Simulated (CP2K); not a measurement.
The system is PdPt.

```
CELL_PARAMETERS angstrom
4.83205 0.00000 0.00000
4.03992 2.65099 0.00000
4.03992 1.20715 2.36020
ATOMIC_POSITIONS crystal
Pt 0.50000 0.50000 0.50000
Pd 0.00000 0.00000 0.00000
```

The cell comes from a database or a generator and needn't be the stable form of this composition.

Program: CP2K 2026.2. Alike in all runs: task single point; level PBE; no spin polarisation; cell as given; k mesh 11 × 11 × 11; smearing fermi-dirac 0.05 eV. Hardware: 1 thread of Arm Neoverse V2, with other jobs on the host.

Question: Order these runs on this cell by their wall time, lowest first.
A. potentials or basis GTH_POTENTIALS Pt GTH-PBE-q18, Pd GTH-PBE-q18; SZV-MOLOPT-SR-GTH basis; ADDED_MOS [1]
B. potentials or basis GTH_POTENTIALS Pt GTH-PBE-q18, Pd GTH-PBE-q18; DZVP-MOLOPT-SR-GTH basis; ADDED_MOS [16]
C. potentials or basis POTENTIAL_UZH Pt GTH-PBE-q18, Pd GTH-PBE-q18; TZV2P-MOLOPT-PBE-GTH basis; ADDED_MOS [16]

Answer: A (32 s), B (97 s), C (270 s).
